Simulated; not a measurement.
Runs of the program on BaCoSO. The structure is orthorhombic, space group Cmcm (No. 63). Conventional cell: a = 4.035 Å, b = 12.914 Å, c = 6.180 Å, α = 90.00°, β = 90.00°, γ = 90.00°. Ba (site symmetry m2m) is surrounded by 4 O at 2.93 Å and 4 S at 3.24 to 3.25 Å and 2 Co at 3.36 Å. Co (site symmetry m2m) has 2 O at 1.97 Å as nearest neighbours. Around S (site symmetry m2m) lie 2 Co at 2.37 Å. O (site symmetry 2/m) is surrounded by 2 Co at 1.97 Å. The cell is a database's computed one.

```tsv
spin	gap on the mesh (eV)	pressure (GPa)	moment (μB)	largest force (eV/Å)
collinear, random start	none	-8.0	0.00	0.71
collinear, antiferromagnetic start	none	-8.0	0.00	0.71
off	none	(a)	-	1.41
collinear, ferrimagnetic start	none	-8.0	0.00	0.71
```

Alike in all rows: task single point; level PBEsol; potentials or basis built-in PAW; cell as given; k mesh 7 × 7 × 5; cutoff (eV) 420; smearing fermi-dirac 0.05 eV.

Question: Fill in the values left out.

Answer: (a) -11.3.

Caveats: semilocal functionals often make such compounds metallic where correlation or magnetic order opens a gap, which also shifts bond lengths; the PAW data sets come from PBE, with cores solved anew for the run's functional, which leaves a small shift of forces and pressure; the starting moments weren't kept (some runs); forces of over 1 eV/Å show positions far from the minimum, so gaps and moduli don't describe the material at rest (some runs).

A k mesh can miss the band edges, and the runs leave out spin-orbit coupling on Ba.

A gap of «none» marks a metal or a gap under the smearing width.

Cost: 4 timed runs behind this (PBEsol single point; inputs of 8 atoms) took 9.3 to 81 s of wall time each, on 4 threads of Arm Neoverse V1. Launch command: `dft run input.yaml --threads 4 --pin off --max-ram 11264MiB --backend cpu --events-out ev --progress --plain --runs-dir out`. The hosts were shared, and the program was a development build.
